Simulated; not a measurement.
**How much does the functional matter for the cell of YTe?**

The starting cell is an entry of the Crystallography Open Database (1964):

```
Y Te
1.0
     0.00000    3.04000    3.04000
     3.04000    0.00000    3.04000
     3.04000    3.04000    0.00000
Y Te
1 1
Direct
  0.50000 0.50000 0.50000
  0.00000 0.00000 0.00000
```

Atoms and cell were relaxed at zero pressure with plane-wave PAW DFT (one set of PAW datasets, made under PBE, for all functionals; 420 eV, r2SCAN 500 eV; 9×9×9 Γ-centred mesh, fermi-dirac occupations of width 0.100 eV; no spin polarisation, no spin-orbit coupling, no dispersion correction), keeping the symmetry (Fm-3m, No. 225).

What cells do LDA, PBEsol, PBE, r2SCAN give?

The relaxed conventional cells:

```
functional  a (Å)  volume (Å³/atom)
       LDA  6.029             27.40
    PBEsol  6.080             28.09
       PBE  6.170             29.36
    r2SCAN  6.167             29.31
 the entry  6.080             28.09
```

LDA gives the smallest volume and PBE the largest, 7.2 % more, the usual order, since LDA overbinds and PBE's gradient terms loosen the lattice. Against the entry's volume: LDA -2.5 %, PBEsol +0.0 %, PBE +4.5 %, r2SCAN +4.3 %. No verdict is drawn from this: the entry is old or was flagged in a check, so the entry may be off as well as the functionals.

Caveats: each relaxation keeps the start's symmetry, so a distorted cell may lie lower; computed cells are at 0 K with fixed nuclei, while the entry holds thermal expansion, often some tenths of a per cent in volume and more in soft crystals; the relaxed cell lies far from the entry, by an error of the functional or of the entry.

Timing: 5 timed runs behind this (inputs of 2 atoms) needed 2.4 to 12 s of wall time each (median 5 s), on 2 threads of Intel Xeon Platinum 8488C (Sapphire Rapids). Launch command: `dft run input.yaml --threads 2 --pin off --max-ram 5632MiB --backend cpu --events-out ev --progress --plain --runs-dir out`. The hosts were shared, and the program was a development build.
